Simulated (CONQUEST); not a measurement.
Runs of CONQUEST 1.3 on ZnNi. Symmetry: P4/mmm, No. 123, tetragonal system. Conventional cell: a = 2.754 Å, b = 2.754 Å, c = 3.214 Å, α = 90.00°, β = 90.00°, γ = 90.00°. Around Zn (site symmetry 4/mmm) lie 8 Ni at 2.52 Å and 4 Zn at 2.75 Å. Around Ni (site symmetry 4/mmm) lie 8 Zn at 2.52 Å and 4 Ni at 2.75 Å. 

```csv
level,potentials or basis,fixed moment (μB),cell,k mesh,smearing,mesh quality,gap on the mesh (eV),pressure (GPa),moment (μB),largest force (eV/Å)
PBE+D2,"PseudoDojo NC PBE, DZP, grid cutoff 100 Ha",0,volume scaled by 1.25,8 × 8 × 7,fermi-dirac 0.027 eV,not flagged,-,(a),0.00,-
PBE,"PseudoDojo NC PBE, DZP, grid cutoff 150 Ha",-,as given,8 × 8 × 7,fermi-dirac 0.05 eV,not flagged,none,1.7,0.00,-
PBEsol,"PseudoDojo NC PBEsol, DZP, grid cutoff 100 Ha",-,as given,6 × 6 × 5,fermi-dirac 0.05 eV,coarse,none,-6.0,0.00,-
PBE,"PseudoDojo NC PBEsol, DZ, grid cutoff 150 Ha",-,"atoms moved at random, drawn with an rms of 0.05 Å",7 × 7 × 6,methfessel-paxton of order 1 0.2 eV,not flagged,none,-8.1,0.00,0.24
PBE,"PseudoDojo NC PBE, DZP, grid cutoff 150 Ha",-,"atoms moved at random, drawn with an rms of 0.05 Å",8 × 8 × 7,fermi-dirac 0.05 eV,not flagged,none,2.0,0.00,0.33
```

Alike in all rows: task single point; spin collinear, ferromagnetic start.

Question: Estimate the missing entries.

Answer: (a) -17.2.

Caveats: some runs use coarse meshes; the basis of atomic orbitals isn't converged, which shifts pressures, moduli and gaps; the total moment is fixed, so each spin has its own Fermi level (some runs); the potentials were made for another functional, which shifts forces and pressure (some runs); the atomic basis is small (some runs).

A gap of «none» marks a metal or a gap under the smearing width.

Wall time of the runs: PBEsol single point, 96 s; PBE+D2 single point, 2.1 min; PBE single point (3 runs), 96 s to 3.5 min each. They ran on one thread of AMD EPYC 7B13 (Zen 3) or Intel Xeon Platinum 8375C (Ice Lake). Launch command: `Conquest`. The times give a sense of scale, and aren't a controlled comparison. The hosts were shared with other jobs.
